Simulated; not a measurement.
## Property card for CrF₂

These are results of DFT r2SCAN, scalar-relativistic, plane waves, PAW, not measurements.

Settings: cutoff 500 eV, Γ-centred mesh 10×6×6 on the computed 6-atom cell, Gaussian smearing of 0.02 eV; collinear spin from starting moments 3.41 3.41 0 0 0 0 μB.

The structure is relaxed at this level of theory with its symmetry kept. Whether it is the stable form of this composition wasn't checked.

It takes space group P2_1/c (No. 14, monoclinic). The conventional cell has a = 3.580 Å, b = 4.662 Å, c = 5.508 Å, α = 90.00°, β = 121.75°, γ = 90.00°. Around Cr (site symmetry -1) lie 4 F at 1.97 to 1.99 Å. F (site symmetry 1) has 2 Cr at 1.97 to 1.99 Å as nearest neighbours.

| Item | Value |
| --- | --- |
| Volume per atom | 13.03 Å³ |
| Formation energy from the elements' standard states (uncorrected) | -2.702 eV/atom |
| Generalised Kohn–Sham band gap | 1.46 eV |
| Löwdin character of the top 1 eV of the valence band | Cr 3d 86 %, F 2p 9 % |
| Löwdin character of the lowest 1 eV of the conduction band | Cr 3d 79 %, F 2p 13 % |
| Bader charges (e) | Cr (2 in the cell) 1.59, F (4 in the cell) -0.79 |
| Total moment | 8.00 μB per cell |
| Site moments (μB; atoms counted from 1 over the whole cell) | Cr (atom 1) 3.10, Cr (atom 2) 3.10 |

The state reached may not be the lowest one. The run saw a state lower than the one given here. Moments started parallel, and an antiferromagnetic order may lie lower.

Only this magnetic start was tried.

Cost: 1 run of about 5.9 core-minutes, on Intel Xeon Platinum 8259CL (Skylake/Cascade Lake) (shared hosts).